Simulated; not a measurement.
GaAs:

```
As Ga
1.0
     3.99359    0.00000    0.00000
    -1.99680    3.45855    0.00000
     0.00000    0.00000    6.58611
As Ga
2 2
Direct
  0.66667 0.33333 0.87402
  0.33333 0.66667 0.37402
  0.66667 0.33333 0.49998
  0.33333 0.66667 0.99998
```

Measurements of this composition are mostly on another form, of space group No. 216.

* Program: an electronic-structure code
* Task: single point
* Functional: PBE
* Potentials or basis: all-electron LAPW, scalar-relativistic
* Cutoff: 315 eV (chosen from the basis error)
* Basis error allowed: 0.001 eV/atom
* k mesh: 8 × 8 × 4
* Occupations: fermi-dirac, width 0.05 eV
* Spin: no spin polarisation

On this cell: pressure 2.7 GPa; largest force 0.014 eV/Å; band gap on the k mesh 0.47 eV, direct.

The same run follows on a disturbed copy (atoms moved at random, drawn with an rms of 0.05 Å):

```
CELL_PARAMETERS angstrom
3.99359 0.00000 0.00000
-1.99680 3.45855 0.00000
0.00000 0.00000 6.58611
ATOMIC_POSITIONS crystal
As 0.66864 0.34380 0.87142
As 0.31876 0.66348 0.37364
Ga 0.67061 0.33111 0.49952
Ga 0.33637 0.66425 0.00664
```

What changes?

The energy moves by +13.0 meV/atom; pressure 2.9 GPa; largest force 0.715 eV/Å; band gap on the k mesh 0.33 eV, direct.

Forces on the atoms (eV/Å):
```
As   0.284 -0.371  0.304
As   0.674  0.087  0.198
Ga  -0.659 -0.060  0.049
Ga  -0.299  0.344 -0.551
```

Stress tensor (GPa, compression positive):
```
 3.07  0.57 -0.97
 0.57  1.89  0.27
-0.97  0.27  3.63
```

A k mesh can miss the band edges.

Run times: of two timed runs behind this (PBE single point; inputs of 4 atoms), the shorter needed 67 s of wall time and the longer 5 min, on 2 threads of Intel Xeon at 2.5 GHz (Skylake/Cascade Lake). Launch command: `dft run input.yaml --threads 2 --pin off --max-ram 6144MiB --backend cpu --events-out ev --progress --plain --runs-dir out`. The hosts were shared, so the times are rough. The program was a development build.
